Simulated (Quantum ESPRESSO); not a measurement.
# CrTe2 under changes of volume

One of the cells (26.710 Å³/atom); the others are scaled copies at fixed shape and fractional positions:

```
CELL_PARAMETERS angstrom
3.86326 0.00000 0.00000
-1.93163 3.34568 0.00000
0.00000 0.00000 6.19955
ATOMIC_POSITIONS crystal
Te 0.66667 0.33333 0.74788
Te 0.33333 0.66667 0.25212
Cr 0.00000 0.00000 0.50000
```

The cell is a database's computed one.

| Quantity | Value |
| --- | --- |
| Program | Quantum ESPRESSO 7.5 |
| Functional | PBEsol |
| Potentials or basis | GBRV 1.5 PBEsol |
| Cutoff | 612 eV |
| Density cutoff | 4898 eV |
| k mesh | 8 × 8 × 5 |
| Occupations | fermi-dirac, width 0.05 eV |
| Spin | collinear spin, ferromagnetic start |
| Starting moments | [0.0, 0.0, 3.0] μB |

| volume (Å³/atom) | energy over the lowest point (meV/atom) | pressure (GPa) | moment (μB per cell) | largest force (eV/Å) |
| --- | --- | --- | --- | --- |
| 25.108 | 0.00 | 0.3 | 2.47 | 0.332 |
| 25.642 | 1.14 | -1.1 | 2.49 | 0.157 |
| 26.176 | 6.67 | -2.3 | 2.51 | 0.003 |
| 26.710 | 16.12 | -3.4 | 2.52 | 0.151 |
| 27.244 | ? | ? | ? | ? |
| 27.779 | 45.06 | -5.3 | 2.53 | 0.411 |
| 28.313 | 63.80 | -6.0 | 2.54 | 0.525 |

**Question.** What does the run at 27.244 Å³/atom give?

**Answer.** Energy over the lowest point 29.04 meV/atom; pressure -4.4 GPa; moment 2.53 μB per cell; largest force 0.286 eV/Å.

Worked out: A Birch-Murnaghan fit of order 3 (a polynomial in V^(-2/3)) to the other rows has its minimum at 25.24 Å³/atom with B0 = V·E''(V) = 68 GPa and B' = 4.6 at fixed shape and positions, which overstates the stiffness. It gives 29.03 meV/atom at 27.244 Å³/atom, against the run's 29.04, and -dE/dV = -4.4 GPa, against -4.4. A parabola through the other rows of the moment, of slope 0.0141 μB per Å³/atom there, gives 2.53 μB, against the run's 2.53.

Energies are extrapolated to zero smearing.

Caveats: this functional lacks dispersion, which binds the layers, so the pressure and a relaxed spacing across them are unreliable; a cell with one magnetic atom can't hold antiferromagnetic order, which such compounds often take.

Timing: 7 timed runs behind this (PBEsol single point; inputs of 3 atoms) took 39 to 47 s of wall time each (median 46 s), on 2 MPI ranks of Arm Neoverse V2. Launch command: `OMP_NUM_THREADS=1 mpirun -n 2 pw.x -nk 2 -in pw.in > pw.out`. The hosts were shared with other jobs, which can slow a run.
